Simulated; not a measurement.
**ScF₃: do energies and stresses tell the same story?**

Theory: DFT r2SCAN, scalar-relativistic, plane waves, PAW.

Cutoff 500 eV; k points 6×6×6 on the computed 4-atom cell (Γ-centred); Gaussian smearing, width 0.02 eV; no spin polarisation.

Relaxed cell: Pm-3m, a = 4.031 Å, b = 4.031 Å, c = 4.031 Å, α = 90.00°, β = 90.00°, γ = 90.00°, 4 atoms in the primitive cell. Whether it is the stable form of this composition wasn't checked.

Energies at zero smearing and pressures from the stress tensor, at volumes with shape and atoms relaxed:
| V (Å³/atom) | E − E(first) (meV/atom) | P (GPa) |
| --- | --- | --- |
| 15.389 | 0.00 | 6.94 |
| 15.881 | -15.34 | 3.17 |
| 16.372 | -20.02 | -0.03 |
| 16.863 | -15.66 | -2.75 |
| 17.354 | -3.58 | -5.07 |

Task: Check P = −dE/dV between neighbouring volumes, and get the bulk modulus from the pressures alone.

Result: With 1 eV/Å³ = 160.2 GPa:
```csv
middle V (Å³/atom),−ΔE/ΔV (GPa),mean P (GPa)
15.635,5.004,5.054
16.126,1.527,1.572
16.617,-1.423,-1.390
17.109,-3.941,-3.911
```

The two differ by 0.05 GPa at most. The mean of two end pressures misses the average over a step by about ΔV² P″/12, up to 0.05 GPa here; with that taken off 0.00 GPa remains. Around V = 16.372 Å³/atom, the two neighbours give B = −V ΔP/ΔV = 16.372 × 5.92 / 0.982 = 98.7 GPa, against B0 = 98.4 GPa from the Birch–Murnaghan fit of the energies.

Wall times with 4 atoms in the input, where recorded: r2SCAN fixed-volume relaxation (4 runs), 22 to 27 s each; r2SCAN cell relaxation, 45 s; r2SCAN single point, 72 s. They ran on one thread of Arm Neoverse V1. The times give a sense of scale, and aren't a controlled comparison. The hosts were shared, and the program was a development build.
